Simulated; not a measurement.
# A vibration from a frozen displacement in Li₂S

The calculation used DFT LDA, scalar-relativistic, plane waves, PAW. The runs took a 420 eV cutoff, a Γ-centred 8×8×8 mesh and Gaussian smearing (0.05 eV). No spin polarisation. Energies are free energies at this smearing, counted from the undisturbed cell; pressure is positive in compression.

Reference structure (as given, not relaxed at this level; it stands at -3.0 GPa):

```
CELL_PARAMETERS angstrom
0.00000 2.85400 2.85400
2.85400 0.00000 2.85400
2.85400 2.85400 0.00000
ATOMIC_POSITIONS crystal
Li 0.25000 0.25000 0.25000
Li 0.75000 0.75000 0.75000
S 0.00000 0.00000 0.00000
```

Every Li atom is moved by x along the Cartesian unit vector (-0.577, -0.577, -0.577); the cell and all other atoms stay fixed. The cell's volume is 46.49 Å³; the moved atoms weigh 13.880 u together and the others 32.060 u. Some rows repeat others by symmetry and weren't run.

| x (Å) | ΔE (meV/cell) | total force on the moved atoms along the move (eV/Å) | pressure (GPa) |
| --- | --- | --- | --- |
| -0.1000 | 17.17 | 0.3476 | -2.7992 |
| -0.0875 | 13.10 | 0.3024 | -2.8437 |
| -0.0750 | 9.60 | 0.2579 | -2.8823 |
| -0.0625 | 6.65 | 0.2139 | -2.9148 |
| -0.0500 | 4.25 | 0.1706 | -2.9414 |
| -0.0375 | 2.39 | 0.1277 | -2.9620 |
| -0.0250 | 1.06 | 0.0849 | -2.9767 |
| -0.0125 | 0.26 | 0.0424 | -2.9856 |
| 0.0000 | 0.00 | 0.0000 | -2.9885 |
| 0.0125 | 0.26 | -0.0424 | -2.9856 |
| 0.0250 | 1.06 | -0.0849 | -2.9767 |
| 0.0375 | 2.39 | -0.1277 | -2.9620 |
| 0.0500 | 4.25 | -0.1706 | -2.9414 |
| 0.0625 | 6.65 | -0.2139 | -2.9148 |
| 0.0750 | 9.60 | -0.2579 | -2.8823 |
| 0.0875 | 13.10 | -0.3024 | -2.8437 |
| 0.1000 | 17.17 | -0.3476 | -2.7992 |

**Question.** What frequency belongs to this motion?

**Answer.** The force constant is k = −dF/dx = 3.395 eV/Å², from the parabola through x = -0.0125, 0 and 0.0125. In every cell the moved atoms swing against the rest, so the mass is μ = m₁m₂/(m₁ + m₂) = 9.686 u, and ν̃ = 521.5 cm⁻¹ × √(|k|/μ) = 309 cm⁻¹, at this cell's pressure of -3.0 GPa. To first order in x, and within 1 %, the force on every atom lies along the move and, within each of the two groups, in proportion to the atom's mass, so this is itself a mode at the zone centre of this cell, taken without macroscopic field (the transverse frequency in a polar insulator).

**Question.** How far does the harmonic law reach?

**Answer.** At x = -0.100 Å, kx²/2 = 16.97 meV against the computed 17.17 meV (+1.1 %): the well is still close to harmonic there.

Time and hardware: 9 of the runs behind this (LDA single point; inputs of 3 atoms) took 0.93 to 2.7 s of wall time each (median 2.7 s), on one thread (processor not recorded). The program was a development build.
